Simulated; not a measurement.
ScCu: the effect of functional

The system is ScCu.

```xyz
2
Lattice="3.2560 0.0000 0.0000 0.0000 3.2560 0.0000 0.0000 0.0000 3.2560" Properties=species:S:1:pos:R:3 pbc="T T T"
Cu    0.0000    0.0000    0.0000
Sc    1.6280    1.6280    1.6280
```

Alike in all runs:

| Property | Result |
| --- | --- |
| Program | unnamed code |
| Task | band structure |
| Potentials or basis | built-in PAW |
| k mesh | 5 × 5 × 5 |
| Occupations | fermi-dirac, width 0.05 eV |
| Spin | no spin polarisation |

```tsv
functional	cutoff	pressure (GPa)
LDA	420 eV (not typed: the program's choice for these potentials)	-7.8
PBEsol	420 eV (not typed: the program's choice for these potentials)	?
r2SCAN	500 eV (not typed: the program's choice for these potentials)	-2.0
```

**Question.** What does the run with functional PBEsol give?

**Answer.** Pressure -4.2 GPa.

Caveats: all runs use coarse meshes; the PAW data sets come from PBE, with cores solved anew for the run's functional, which leaves a small shift of forces and pressure.

Wall times with 2 atoms in the input: PBEsol band structure, 1 s; LDA band structure, 1.3 s; r2SCAN band structure, 1.9 s. They ran on 2 threads of Arm Neoverse V2. The times give a sense of scale, and aren't a controlled comparison. The hosts were shared, and the program was a development build.
